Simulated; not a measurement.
## LaOF

Computed with an electronic-structure code (plane waves, PAW, 420 eV cutoff): PBE with spin–orbit coupling, two-component spinors, Γ-centred 8×8×8 mesh, 0.05 eV Gaussian smearing. The datasets are the program's generated set soft_2.

```
La O F
1.0
     2.03274    1.17360    6.79160
    -2.03274    1.17360    6.79160
     0.00000   -2.34721    6.79160
La O F
2 2 2
Direct
  0.24126 0.24126 0.24126
  0.75874 0.75874 0.75874
  0.12331 0.12331 0.12331
  0.87669 0.87669 0.87669
  0.37123 0.37123 0.37123
  0.62877 0.62877 0.62877
```

The chain of runs began from a cell as deposited in COD, expanded in volume.

Which orbitals make up the states within about 0.6 eV of each band edge?

Valence edge: O 2p 84 %. Conduction edge: La 4f 68 %, La 5d 25 %. Shares are among the projected shells; the gap is 4.24 eV.

Density of states (tetrahedra, averaged over 0.4 eV; states/eV per cell of 6 atoms; energy in eV from the Fermi level; projections on Löwdin-orthogonalised atomic orbitals, summed over sites):

```csv
E,total,La 4f j=7/2,La 4f j=5/2,O 2p,La 5d,F 2p
-5.65,2.5,0.0,0.0,0.1,0.2,2.1
-5.25,12.2,0.1,0.0,0.4,0.6,10.8
-4.85,0.7,0.0,0.0,0.0,0.0,0.6
-4.45,0.0,0.0,0.0,0.0,0.0,0.0
-4.05,0.1,0.0,0.0,0.1,0.0,0.0
-3.65,7.8,0.1,0.1,5.3,1.3,0.6
-3.25,10.7,0.2,0.2,7.8,1.2,0.8
-2.85,6.1,0.1,0.1,4.8,0.5,0.3
-2.45,4.7,0.1,0.1,3.9,0.2,0.1
-2.05,0.6,0.0,0.0,0.5,0.0,0.0
-1.65,0.0,0.0,0.0,0.0,0.0,0.0
-1.25,0.0,0.0,0.0,0.0,0.0,0.0
-0.85,0.0,0.0,0.0,0.0,0.0,0.0
-0.45,0.0,0.0,0.0,0.0,0.0,0.0
-0.05,0.0,0.0,0.0,0.0,0.0,0.0
0.35,0.0,0.0,0.0,0.0,0.0,0.0
0.75,0.0,0.0,0.0,0.0,0.0,0.0
1.15,0.0,0.0,0.0,0.0,0.0,0.0
1.55,0.0,0.0,0.0,0.0,0.0,0.0
1.95,0.0,0.0,0.0,0.0,0.0,0.0
2.35,4.3,0.9,1.6,0.2,1.4,0.1
2.75,13.3,2.3,10.1,0.1,0.6,0.1
3.15,39.4,22.0,15.3,0.3,1.2,0.2
3.55,15.2,11.8,1.4,0.4,1.2,0.2
3.95,5.4,1.0,0.4,0.4,3.3,0.1
4.35,5.5,0.5,0.2,0.3,4.0,0.1
4.75,4.4,0.2,0.1,0.2,3.3,0.1
5.15,6.9,0.2,0.1,0.3,5.2,0.1
```

Formal charges La³⁺, O²⁻, F⁻ balance and leave closed shells on every ion, so a band insulator is expected, and the gap is 4.24 eV.

The gap runs from the anion's p states to empty La levels; semilocal functionals put empty 4f levels too low, so in the real crystal the edge is more likely La 5d.

Kohn–Sham gaps of semilocal functionals lie under measured ones, often by a third or more.

Timing: a run of the calculation behind this (6 atoms in its input, 2 SCF iterations) took 2 min on 4 threads of Intel Xeon Platinum 8259CL (Skylake/Cascade Lake), with a peak memory of 2.2 GiB. Command: `dft run input.yaml --threads 4 --pin off --max-ram 8192MiB --backend cpu --events-out ev --progress --plain --runs-dir out`. The host was shared, so the time is rough. The program was a development build.
